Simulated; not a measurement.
TlCrSe2 (R3m); total moment held at 0.38 μB.

```
Cr Tl Se
1.0
     1.66023    0.95853    9.53722
    -1.66023    0.95853    9.53722
     0.00000   -1.91706    9.53722
Cr Tl Se
1 1 2
Direct
  0.00390 0.00390 0.00390
  0.83733 0.83733 0.83733
  0.61719 0.61719 0.61719
  0.72358 0.72358 0.72358
```

The geometry is a structure from the Materials Project, held fixed and not relaxed.

Settings: PBEsol, 10×10×10 k mesh, Fermi–Dirac smearing of 0.05 eV. LAPW is all-electron LAPW. Site moments are integrated in spheres about the atoms. Start moments (μB): Cr1 0.38.

Iteration by iteration:

```tsv
iteration	Harris–Foulkes energy less the last (meV)	density residual (eV)	M (μB)	∫|m| (μB)
1	-2568.292	8.1e+00	0.3800	0.4076
2	-4118.334	4.2e+01	0.3800	0.3822
3	-660.803	4.4e+00	0.3800	0.4257
4	-28.521	1.4e-01	0.3800	0.4752
5	-7.974	1.0e-01	0.3800	0.4979
6	-3.595	4.4e-02	0.3800	0.5227
7	-0.677	1.5e-02	0.3800	0.5294
8	0.951	7.0e-04	0.3800	0.5362
9	-0.350	4.2e-03	0.3800	0.5472
10	-0.042	5.5e-04	0.3800	0.5658
11	-0.011	1.5e-04	0.3800	0.5714
12	-0.002	3.3e-05	0.3800	0.5728
13	0.000	7.3e-07	0.3800	0.5733
14	0.000	2.6e-06	0.3800	0.5733
15	0.000	7.5e-07	0.3800	0.5736
16	0.000	2.8e-08	0.3800	0.5736
17	0.000	1.4e-07	0.3800	0.5736
18	0.000	1.3e-08	0.3800	0.5736
19	0.000	2.0e-09	0.3800	0.5736
```

Site moments (μB): Cr1 0.43, Tl2 0.01, Se3 -0.04, Se4 -0.03. Cell moment 0.38 μB.

The runs typed with the search for lower states off end where their start leads. Spin–orbit coupling is left out although heavy atoms are present. The magnetic state is the one that this cell and start allow. It needn't be the compound's measured order, which may need a larger cell or be absent.

Run time: the run behind this (4 atoms in its input) took 11 min of wall time on 2 threads of Arm Neoverse V1, with a peak memory of 1.9 GiB. Launch command: `dft run input.yaml --threads 2 --pin off --max-ram 6144MiB --backend cpu --events-out ev --progress --plain --runs-dir out`. The host was shared with other jobs. The program was a development build.
